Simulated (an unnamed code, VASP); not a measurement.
**CdO (Monteponite): VASP beside the unnamed code**

```xyz
2
Lattice="0.0000 2.3495 2.3495 2.3495 0.0000 2.3495 2.3495 2.3495 0.0000" Properties=species:S:1:pos:R:3 pbc="T T T"
Cd    0.0000    0.0000    0.0000
O     2.3495    2.3495    2.3495
```

Alike in both runs: task relaxation of cell and atoms; functional RPBE; dispersion D3(BJ); k mesh 10 × 10 × 10; occupations fermi-dirac, width 0.05 eV; no spin polarisation.

|  | VASP | unnamed code |
| --- | --- | --- |
| version | VASP 6.6.1 | unnamed code |
| potentials or method | VASP PAW PBE potentials, release 64 (Cd, O) | unnamed-code PAW |
| plane-wave cutoff (eV) | 600 | 420 |
| valence electrons in the cell | 18 | 26 |

The unnamed code gave:

* relaxed volume (Å³/atom): 12.05
* relaxed cell length with the largest relative difference (Å): 3.242
* energy change over the relaxation (meV/atom): -33

Question: What did VASP give for the same quantities?

Answer: Relaxed volume (Å³/atom): 12.18; relaxed cell length with the largest relative difference (Å): 3.254; energy change over the relaxation (meV/atom): -25.

The two sets of potentials don't hold the same shells in valence.

Caveats: the PAW data sets were made with another functional, which shifts forces and pressure a little (VASP); pairwise dispersion overbinds metals, which lowers pressure and volume (VASP); the plane-wave basis is chosen anew once the cell has moved, so the energies of steps on either side of that aren't comparable (unnamed code); the pressure holds a Pulay correction of +0.5 GPa for the finite cutoff (unnamed code); the PAW data sets come from PBE, with cores solved anew for the run's functional, which leaves a small shift of forces and pressure (unnamed code).

Run times:

|  | VASP | unnamed code |
| --- | --- | --- |
| wall time | not given | 4.7 s |
| run on | 1 core | 2 threads |
| processor | Intel Xeon 6975P-C (Granite Rapids) | Arm Neoverse V1 |
| launch command | `mpirun -np 1 vasp_std > vasp.out` | `dft run input.yaml --threads 2 --pin off --max-ram 5632MiB --backend cpu --events-out ev --progress --plain --runs-dir out` |

Each run was timed once on a host shared with other jobs, which can slow it. The unnamed code's time covers its whole relaxation, of 7 steps. The unnamed code was a development build.
